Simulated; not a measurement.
A plane-wave DFT run (scalar-relativistic PAW potentials unless the input names others): input and command.

```yaml
crystal:
  lattice:
    - [2.8667453829, -9.13943e-05, 0.0301268247]
    - [-1.4334518412, 2.4828114192, 0.0]
    - [1.4583396208, 0.8419727727, 2.3908151075]
  atoms:
    - { symbol: Au, position: [0.0, 0.0, 0.0] }
basis:
  ecutwfc: 420
kpoints:
  mp_grid: { grid: [12, 12, 14] }
hamiltonian:
  xc: pbesol
scf:
  occupations: { method: gaussian, width: 0.1 }
  convergence: { dr2_threshold: 1.0e-20 }
  max_iter: 80
output:
  forces: true
  eigenvalues: true
  stress: true
```

```bash
dft run input.yaml --threads 2 --pin off --max-ram 5120MiB --backend cpu --events-out ev --progress --plain --runs-dir out
```

Abridged log:
```
Basis set: ecut = 420 eV, 331 PW (Γ), exchange–correlation on 40×40×40 points (8 copies of the dense FFT grid, shifted against one another)
Bands: 14, of which v1, the nominal top of the filled ones, is band 10 counted from 1 (9 counted from 0)
Symmetry: 4 space group operations
k-points: 554 of 2016
SCF iter   1: F=—  HF=-13007.097531 eV  |F-HF|=—  |Δ(HF+E_count)|=         —  Δρ=6.43e-3  dr2=6.48e-3  ethr=1.77e-3  ⟨swp⟩=4.7  Hψ=39109  notcnv=0
SCF iter   2: F=—  HF=-13007.096003 eV  |F-HF|=—  |Δ(HF+E_count)|=   1.53e-3  Δρ=2.85e-3  dr2=1.20e-3  ethr=3.41e-5  ⟨swp⟩=1.0  Hψ=12194  notcnv=0
SCF iter   3: F=—  HF=-13007.095660 eV  |F-HF|=—  |Δ(HF+E_count)|=   3.43e-4  Δρ=4.12e-4  dr2=1.14e-5  ethr=6.33e-6  ⟨swp⟩=2.0  Hψ=10253  notcnv=0
SCF iter   4: F=—  HF=-13007.095667 eV  |F-HF|=—  |Δ(HF+E_count)|=   7.47e-6  Δρ=4.71e-5  dr2=1.69e-7  ethr=5.98e-8  ⟨swp⟩=2.6  Hψ=12081  notcnv=0
SCF iter   5: F=—  HF=-13007.095665 eV  |F-HF|=—  |Δ(HF+E_count)|=   2.43e-6  Δρ=4.78e-6  dr2=1.91e-9  ethr=8.91e-10  ⟨swp⟩=2.6  Hψ=12683  notcnv=0
SCF iter   6: F=—  HF=-13007.095665 eV  |F-HF|=—  |Δ(HF+E_count)|=  5.28e-11  Δρ=6.00e-7  dr2=9.12e-12  ethr=1.00e-11  ⟨swp⟩=2.8  Hψ=13281  notcnv=0
SCF iter   7: F=—  HF=-13007.095665 eV  |F-HF|=—  |Δ(HF+E_count)|=  2.73e-11  Δρ=1.50e-7  dr2=3.00e-12  ethr=4.80e-14 (applied; sched 1.00e-12)  ⟨swp⟩=2.0  Hψ=12799  notcnv=0  defer=232
SCF iter   8: F=—  HF=-13007.095665 eV  |F-HF|=—  |Δ(HF+E_count)|=  9.09e-12  Δρ=7.65e-9  dr2=7.16e-15  ethr=1.58e-14 (applied; sched 1.00e-12)  ⟨swp⟩=2.1  Hψ=10706  notcnv=0  defer=232
SCF iter   9: F=—  HF=-13007.095665 eV  |F-HF|=—  |Δ(HF+E_count)|=  7.28e-12  Δρ=8.64e-10  dr2=4.10e-17  ethr=3.77e-17 (applied; sched 1.00e-12)  ⟨swp⟩=2.0  Hψ=12588  notcnv=0  defer=232
SCF iter  10: F=—  HF=-13007.095665 eV  |F-HF|=—  |Δ(HF+E_count)|=    0.00e0  Δρ=1.12e-10  dr2=9.37e-19  ethr=9.19e-19 (applied; sched 1.00e-12)  ⟨swp⟩=1.0  Hψ=7532  notcnv=0  defer=232
SCF iter  11: F=—  HF=-13007.095665 eV  |F-HF|=—  |Δ(HF+E_count)|=  1.82e-12  Δρ=1.36e-11  dr2=2.10e-20  ethr=9.19e-19 (applied; sched 1.00e-12)  ⟨swp⟩=1.0  Hψ=7524  notcnv=0  defer=232
SCF iter  12: F=-13007.095665 eV  HF=-13007.095665 eV  |F-HF|=1.09e-11  |Δ(HF+E_count)|=  3.64e-12  Δρ=2.28e-12  dr2=3.95e-22  ethr=1.00e-12  ⟨swp⟩=2.2  Hψ=12971  notcnv=0
SCF 1 converged in 12 iterations: F = -13007.095665 eV  dr2 = 3.95e-22
SCF converged after 12 iterations
Free energy (F): -13007.095665 eV
Harris-Foulkes:  -13007.095665 eV  (|F-HF|=1.09e-11)
Internal energy: -13007.094095 eV  (E = F + TS)
E sigma→0 (E₀):  -13007.094880 eV
Entropy (-TS):   -0.001570 eV (-1.570 meV/atom)
Fermi energy:    20.719228 eV
--- Forces (eV/Å), atoms counted from 1 ---
  atom   1  Au     0.00000000     0.00000000     0.00000000
--- Stress (GPa, compression-positive) ---
        2.229285      -0.039390       0.050094
       -0.039390       2.274769       0.028922
        0.050094       0.028922      -0.008024
  P = ⅓ Tr σ = 1.4987 GPa (14.987 kbar)
```

One setting here is needlessly strict: a threshold far tighter than needed (scf.convergence.dr2_threshold: not typed → 1e-20). It leaves the result as it was and can only cost iterations: the run converged in 12 SCF iterations (reference: 6) with an energy at zero smearing within 0.01 meV/atom of the reference's, pressure 1.50 GPa, largest force 0.000 eV/Å, no gap on the mesh. A reference run from the same start on usual settings converged with pressure 1.50 GPa, largest force 0.000 eV/Å, no gap on the mesh.

It took 4.8 s on 2 threads of Intel(R) Xeon(R) Platinum 8259CL CPU @ 2.50GHz (Skylake/Cascade Lake) (shared host), peak memory 0.44 GiB.